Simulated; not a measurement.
## Polymorphs of Ge3N4

Method: DFT PBE, scalar-relativistic, plane waves, PAW. All cells share a 420 eV cutoff and Γ-centred k meshes spaced at most 0.3 Å⁻¹ (0.19 for metals, 2π included).

All energies are static (0 K, no zero-point motion). Larger cells and other orderings weren't all tried, so the list isn't exhaustive. No run is spin-polarised.

```
#   started from       space group  atoms  V (Å³/atom)  ΔE (meV/atom)  gap on mesh (eV)
1  database cell    P31c (No. 159)     28         12.8              0              1.94
2  database cell  P6_3/m (No. 176)     14         12.7              3              1.82
3  database cell   I-43d (No. 220)     14         11.6             64              1.56
4  database cell   Fd-3m (No. 227)     14         10.3            104              1.88
```

The first two are tied within the noise. The first: Space group P31c (No. 159), trigonal, a = 8.305 Å, c = 6.006 Å. Ge on Wyckoff site c (6 atoms of the primitive cell) is coordinated by 4 N at 1.84–1.86 Å; Ge on Wyckoff site c (6 atoms of the primitive cell) is coordinated by 4 N at 1.86–1.87 Å; around N on Wyckoff site c (6 atoms of the primitive cell) lie 3 Ge at 1.84–1.87 Å; N on Wyckoff site c (6 atoms of the primitive cell) has 3 Ge at 1.86–1.87 Å; N on Wyckoff site a (2 atoms of the primitive cell) has 3 Ge at 1.85 Å. Its energy against the elements is -0.003 eV/atom. The zero of energy is the lowest elemental structures computed at the same level (N₂ as a molecule); no fitted shifts are applied.

Space group P31c (No. 159). a = 8.305 Å, b = 8.305 Å, c = 6.006 Å, α = 90.00°, β = 90.00°, γ = 120.00°
```tsv
atom	site	symmetry	x	y	z
Ge	6c	1	0.1677	0.2534	0.0234
Ge	6c	1	0.4888	0.5716	0.7275
N	6c	1	0.6796	0.9960	0.7695
N	6c	1	0.6118	0.6565	0.9997
N	2a	3..	0.0000	0.0000	0.0245
N	2b	3..	0.6667	0.3333	0.1652
```

The second: Space group P6_3/m (No. 176), hexagonal, a = 8.129 Å, c = 3.114 Å. Around Ge lie 4 N at 1.85–1.86 Å; N on Wyckoff site c (2 atoms of the primitive cell) is coordinated by 3 Ge at 1.85 Å; N on Wyckoff site h (6 atoms of the primitive cell) is coordinated by 3 Ge at 1.86 Å.

Run times: 8 of the runs behind this (inputs of 2 to 28 atoms) needed 1.4 s to 2.9 min of wall time each (median 52 s), on 1 to 4 threads of Arm Neoverse V1 or Intel Xeon Platinum 8488C (Sapphire Rapids), where recorded. Among them: PBE relaxation (2 atoms), 25 s on one thread; PBE cell relaxation (5 runs, 2 to 28 atoms), 32 s to 2.9 min each on 1 to 4 threads. Launch command of the longest: `dft run input.yaml --threads 1 --pin off --max-ram 2560MiB --backend cpu --events-out ev --progress --plain --runs-dir out`. Each time covers all that its run computed. Some hosts were shared with other jobs. The program was a development build.
